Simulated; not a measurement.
## V2O5: field gradients at two levels of theory

Cell: a Materials Project structure (computed, not necessarily an observed phase), atoms as given.

```cif
data_V2O5
_symmetry_space_group_name_H-M 'C2/c'
_symmetry_Int_Tables_number 15
_cell_length_a 12.0512
_cell_length_b 4.7243
_cell_length_c 5.3924
_cell_angle_alpha 90.000
_cell_angle_beta 103.645
_cell_angle_gamma 90.000
loop_
_atom_site_label
_atom_site_type_symbol
_atom_site_symmetry_multiplicity
_atom_site_Wyckoff_symbol
_atom_site_fract_x
_atom_site_fract_y
_atom_site_fract_z
V V 8 f 0.3571 0.7403 0.7527
O5 O 8 f 0.3900 0.0602 0.5176
O9 O 8 f 0.2034 0.0702 0.1316
O13 O 4 e 0.5000 0.6148 0.7500
```

One atom of each set is listed; the run and its k-mesh use a cell of 14 atoms with edges of 6.47, 6.47, 5.39 Å.

First run. Method: Kohn–Sham DFT, PBE, plane waves and PAW, scalar-relativistic, 420 eV cutoff, Γ-centred 6×6×5 k-points, Fermi–Dirac smearing 0.02 eV.

```tsv
site	V_zz (10²¹ V/m²)	η
V	3.83	0.55
O5	1.62	0.79
O9	-4.55	0.48
O13	3.65	0.91
```

Second run. The same atoms and settings, except that the functional is r2SCAN and the cutoff is 500 eV.

Question: Given the first result, estimate the second.

Answer: 

```
site   V_zz     η  change of V_zz
   V   3.69  0.57           -0.14
  O5   1.75  0.87           +0.13
  O9  -4.89  0.55           -0.34
 O13   4.10  0.87           +0.45
```

The largest change of V_zz is on O13, from 3.65 to 4.10. In per cent, |V_zz| changes by -4 on V, +7 to +12 on O (all sites that start above 0.5).

For the first run: At this cell the PBE pressure is -6 GPa, so with PBE the cell would shrink if it were relaxed. The entry's cell may itself be off. The largest force is 1.2 eV/Å, so the atoms aren't at the calculated equilibrium and relaxing them would move these values.
For the second run: At this cell the r2SCAN pressure is -12 GPa, so with r2SCAN the cell would shrink if it were relaxed. The entry's cell may itself be off. The largest force is 1.6 eV/Å, so the atoms aren't at the calculated equilibrium and relaxing them would move these values.

Of two timed runs behind this (inputs of 14 atoms), the shorter needed 29 s of wall time and the longer 60 s, on one thread of Intel Xeon Platinum 8375C (Ice Lake). Launch command: `dft run input.yaml --threads 1 --pin off --max-ram 2560MiB --backend cpu --events-out ev --progress --plain --runs-dir out`. The hosts were shared, so the times are rough. The program was a development build.
